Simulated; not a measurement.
Property card for Li3Pb

Method: DFT r2SCAN, scalar-relativistic, plane waves, PAW.

Plane waves to 500 eV, a k mesh through Γ of 12×12×12 on the computed 4-atom cell and Gaussian smearing (0.10 eV); no spin polarisation.

The structure is relaxed at this level of theory with its symmetry kept. Whether it is the stable form of this composition wasn't checked.

Symmetry: Fm-3m, No. 225, cubic system. The conventional cell has a = 6.667 Å, b = 6.667 Å, c = 6.667 Å, α = 90.00°, β = 90.00°, γ = 90.00°. Li (site symmetry m-3m) has 8 Li at 2.89 Å as nearest neighbours. Around Li (site symmetry -43m) lie 4 Li at 2.89 Å and 4 Pb at 2.89 Å. Around Pb (site symmetry m-3m) lie 8 Li at 2.89 Å.

| Quantity | Value |
| --- | --- |
| Volume per atom | 18.52 Å³ |
| Formation energy from the elements' standard states (uncorrected) | -0.387 eV/atom |
| Generalised Kohn–Sham band gap | none (metal) |
| Density of states at the Fermi level | 1.29 states/eV per cell |
| Löwdin character within 0.5 eV of the Fermi level | Pb 6p 85 %, unprojected 9 % |
| Bulk modulus | 27.0 GPa |
| Its pressure derivative | 3.9 |
| Bader charges (e) | Li (1 in the cell) 0.86, Li (2 in the cell) 0.84, Pb (1 in the cell) -2.54 |

Spin-orbit coupling is left out, which matters for the bands of heavy elements.

Cost: 9 runs of about 3.2 core-minutes in all, on Arm Neoverse V2 (shared hosts).